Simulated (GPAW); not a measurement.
A run of GPAW 26.7.0:

The input run.py:

```python
from ase import Atoms
from ase.dft.bandgap import bandgap
from ase.io import write
from ase.units import GPa
from gpaw import GPAW, PW, setup_paths

setup_paths.insert(0, '.')

atoms = Atoms(['As', 'Al'],
              cell=[[0.0, 2.8304, 2.8304],
                    [2.8304, 0.0, 2.8304],
                    [2.8304, 2.8304, 0.0]],
              scaled_positions=[[0.75, 0.75, 0.75],
                                [0.0, 0.0, 0.0]],
              pbc=True)

calc = GPAW(mode=PW(600),
            xc='PBEsol',
            kpts={'size': (8, 8, 8), 'gamma': True},
            occupations={'name': 'methfessel-paxton', 'order': 0, 'width': 0.1},
            nbands=11,
            convergence={'density': 1e-05, 'energy': 1e-05},
            maxiter=150,
            txt='gpaw.txt')
atoms.calc = calc
energy = atoms.get_potential_energy()
forces = atoms.get_forces()
stress = atoms.get_stress()
calc.write('gs.gpw')
write('result.traj', atoms)
print(f'Energy: {energy:.6f} eV')
print('Forces (eV/A):')
print(forces.round(4))
print('Stress (GPa):', (stress / GPa).round(3))
print('Fermi level:', round(calc.get_fermi_level(), 4), 'eV')
print(f'Gap: {bandgap(calc)[0]:.4f} eV, direct: {bandgap(calc, direct=True)[0]:.4f} eV')
```

Potentials or basis: PAW data sets generated in the run's folder for this functional, pw.

The run is started by

```bash
$ gpaw-setup -f PBEsol Al As
$ OMP_NUM_THREADS=1 python run.py
```

Hardware: 1 thread of Arm Neoverse V1, on a shared host.

**Question.** Estimate the wall time of this run.

**Answer.** Wall time 12 s on 1 thread of Arm Neoverse V1, on a shared host, peak memory 0.15 GiB. Counts: scf iterations 9, plane waves 1540, bands 11, k points 29.
